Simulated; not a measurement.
NaNiO2 under changes of volume

One of the cells (9.977 Å³/atom); the others are scaled copies at fixed shape and fractional positions:

```xyz
4
Lattice="2.6650 -1.4300 0.0000 2.6650 1.4300 0.0000 -1.9577 0.0000 5.2360" Properties=species:S:1:pos:R:3 pbc="T T T"
Ni    0.0000    0.0000    0.0000
Na    1.6862    0.0000    2.6180
O     3.4469    0.0000    1.0734
O    -0.0746    0.0000    4.1626
```

```yaml
Program: an electronic-structure code
Functional: LDA
Potentials_or_basis: built-in PAW
Cutoff: "420 eV (not typed: the program's choice for these potentials)"
k_mesh: 11 × 11 × 5
Occupations: fermi-dirac, width 0.05 eV
Spin: collinear spin, ferromagnetic start
Starting_moments: "[1.0, 0.0, 0.0, 0.0] μB"
```

| volume (Å³/atom) | energy over the lowest point (meV/atom) | pressure (GPa) | largest force (eV/Å) |
| --- | --- | --- | --- |
| 9.378 | 0.00 | -4.4 | 1.086 |
| 9.578 | 7.67 | -7.7 | 1.215 |
| 9.778 | 19.18 | -10.6 | 1.332 |
| 9.977 | ? | ? | ? |
| 10.177 | 52.07 | -15.5 | 1.532 |
| 10.376 | 72.62 | -17.5 | 1.617 |
| 10.576 | 95.54 | -19.2 | 1.694 |

What does the run at 9.977 Å³/atom give?

Energy over the lowest point 34.10 meV/atom; pressure -13.2 GPa; largest force 1.437 eV/Å.

Worked out: A Birch-Murnaghan fit of order 3 (a polynomial in V^(-2/3)) to the other rows has its minimum at 9.15 Å³/atom, just outside them, with B0 = V·E''(V) = 188 GPa and B' = 4.9 at fixed shape and positions, which overstates the stiffness. It gives 34.09 meV/atom at 9.977 Å³/atom, against the run's 34.10, and -dE/dV = -13.2 GPa, against -13.2.

Energies are extrapolated to zero smearing.

Caveats: a cell with one magnetic atom can't hold antiferromagnetic order, which such compounds often take; the PAW data sets come from PBE, with cores solved anew for the run's functional, which leaves a small shift of forces and pressure; forces of over 1 eV/Å show positions far from the minimum, so gaps and moduli don't describe the material at rest.

Timing: 7 timed runs behind this (LDA single point; inputs of 4 atoms) took 17 to 25 s of wall time each (median 20 s), on one thread of Intel Xeon at 2.3 GHz. Launch command: `dft run input.yaml --threads 1 --pin off --max-ram 3584MiB --backend cpu --events-out ev --progress --plain --runs-dir out`. The hosts were shared, so the times are rough. The program was a development build.
